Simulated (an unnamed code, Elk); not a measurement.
# BaTiO₃: Fourier components of the all-electron density

```
Ba Ti O
1.0
     3.98410    0.00000    0.00000
     0.00000    2.83705    2.84580
     0.00000   -2.83705    2.84580
Ba Ti O
1 1 3
Direct
  0.00000 0.00000 0.00000
  0.50000 0.50790 0.50790
  0.00000 0.49210 0.49210
  0.50000 0.50251 0.99371
  0.50000 0.99371 0.50251
```

Atoms are numbered in the order listed.

The cell is COD entry 9016084, as deposited and not checked against the literature; nothing was relaxed.

Spin–orbit coupling is left out, though it moves levels of the heavy atoms by tenths of an eV or more.

The calculation used DFT, PBE, all-electron APW+lo, Dirac cores, scalar-relativistic bands in Elk 11.2.3 with local patches.

Sampling and basis: a Γ-centred 6×6×6 k mesh, Fermi–Dirac smearing of 0.0544 eV, R·Kmax = 8 on the mean sphere radius, lmax = 10, no spin polarisation; local orbitals for empty d or f shells were added to the species files; the unnamed code's LAPW agrees with Elk's plain run of this crystal within 0.15 eV in the gap (where the two part, Elk's levels and gaps are left out).

|F| is in electrons for the cell listed above (5 atoms), for atoms at rest (no thermal factor, no anomalous dispersion); h k l refer to that cell's reciprocal vectors, one member of each set of equal d and |F|.

```tsv
h k l	count	d (Å)	sin θ/λ (1/Å)	F modulus (e)
0 0 1	4	4.0184	0.124	24.11
1 0 0	2	3.9841	0.125	24.05
0 1 1	2	2.8458	0.176	56.40
0 1 -1	2	2.8370	0.176	56.47
1 0 -1	8	2.8292	0.177	56.42
1 1 1	4	2.3157	0.216	45.11
1 1 -1	4	2.3110	0.216	44.94
0 2 0	4	2.0092	0.249	?
2 0 0	2	1.9920	0.251	?
0 1 2	4	1.7993	0.278	21.87
0 2 -1	4	1.7949	0.279	21.66
1 0 2	8	1.7940	0.279	21.75
2 -1 0	8	1.7848	0.280	21.64
1 1 2	8	1.6398	0.305	47.15
1 1 -2	8	1.6365	0.306	47.14
2 1 1	4	1.6320	0.306	47.04
2 1 -1	4	1.6303	0.307	?
0 2 2	2	1.4229	0.351	57.99
0 2 -2	2	1.4185	0.352	58.12
2 2 0	8	1.4146	0.353	57.98
```

Question: Fill in the row 0 2 0.

Answer: |F| = 70.82 e.

Question: Fill in the row 2 1 -1.

Answer: |F| = 47.10 e.

Question: Fill in the row 2 0 0.

Answer: |F| = 70.62 e.

Question: What is F(000)?

Answer: The number of electrons in the cell, 102.

Wall time of the runs with 5 atoms in the input: unnamed code, 92 s on 2 threads of Intel Xeon 6975P-C (Granite Rapids). The hosts were shared, and the unnamed code was a development build.
